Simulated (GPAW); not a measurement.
A run of GPAW 26.7.0 is set up as follows.

run.py

```python
import numpy as np
from ase import Atoms
from ase.dft.bandgap import bandgap
from ase.io import write
from gpaw import GPAW, PW
from gpaw.response.df import DielectricFunction

atoms = Atoms(['Zr', 'Se', 'S'],
              cell=[[3.7500238339, 0.0, 0.0],
                    [-1.8750119169, 3.2476159049, 0.0],
                    [0.0, 0.0, 6.2348208942]],
              scaled_positions=[[0.0, 0.0, 0.01250955],
                                [0.6666666667, 0.3333333333, 0.75337843],
                                [0.3333333333, 0.6666666667, 0.23411203]],
              pbc=True)

calc = GPAW(mode=PW(450),
            xc='LDA',
            kpts={'size': (7, 7, 4), 'gamma': True},
            occupations={'name': 'fermi-dirac', 'width': 0.001},
            nbands=24,
            convergence={'density': 1e-06},
            maxiter=150,
            txt='gpaw.txt')
atoms.calc = calc
energy = atoms.get_potential_energy()
calc.write('gs.gpw')
write('result.traj', atoms)
print(f'Energy: {energy:.6f} eV')
print('Fermi level:', round(calc.get_fermi_level(), 4), 'eV')
print(f'Gap: {bandgap(calc)[0]:.4f} eV, direct: {bandgap(calc, direct=True)[0]:.4f} eV')

for size in [(15, 15, 8), (21, 21, 11)]:
    name = 'x'.join(str(n) for n in size)
    dense = calc.fixed_density(kpts={'size': size, 'gamma': True},
                               nbands=48, convergence={'bands': 42, 'eigenstates': 1e-7},
                               update_fermi_level=True, txt=f'dense-{name}.txt')
    dense.write(f'{name}.gpw', mode='all')
    df = DielectricFunction(f'{name}.gpw', frequencies=np.array([0.0]), hilbert=False, eta=0.001,
                            ecut=80, nbands=42, intraband=False, txt=f'df-{name}.txt')
    for xc in ['RPA', 'ALDA_X', 'LR0.3']:
        for direction in ['x', 'y', 'z', [0, 1, 1], [1, 0, 1], [1, 1, 0]]:
            e0, e = df.get_macroscopic_dielectric_constant(xc=xc, direction=direction)
            print(f'{name} {xc} {direction}: {e0:.4f} without, {e:.4f} with local fields')
```

Potentials or basis: the program's PAW data sets (release 1.2.1) made for this functional, pw.

Command:

```sh
$ OMP_NUM_THREADS=1 python run.py
```

Question: Estimate the electronic dielectric tensor (diagonal).

Answer: 12.93, 12.93, 5.13.

Question: Estimate the band gap on the k mesh.

Answer: 0.63 eV, indirect (least direct gap 1.17 eV).

Electronic dielectric tensor:
```
12.93  0.00  0.00
 0.00 12.93  0.00
 0.00  0.00  5.13
```

Caveat: the gap is small at this level, which inflates the dielectric constant; the long-wavelength limit can be off by several per cent where d states take part; an odd mesh through Γ misses points on the zone boundary, where band edges often lie.

Timing: the GPAW run behind this (3 atoms in its input) took 22 min of wall time on one thread of AMD EPYC 7R43 (Zen 3). The host was shared with other jobs.
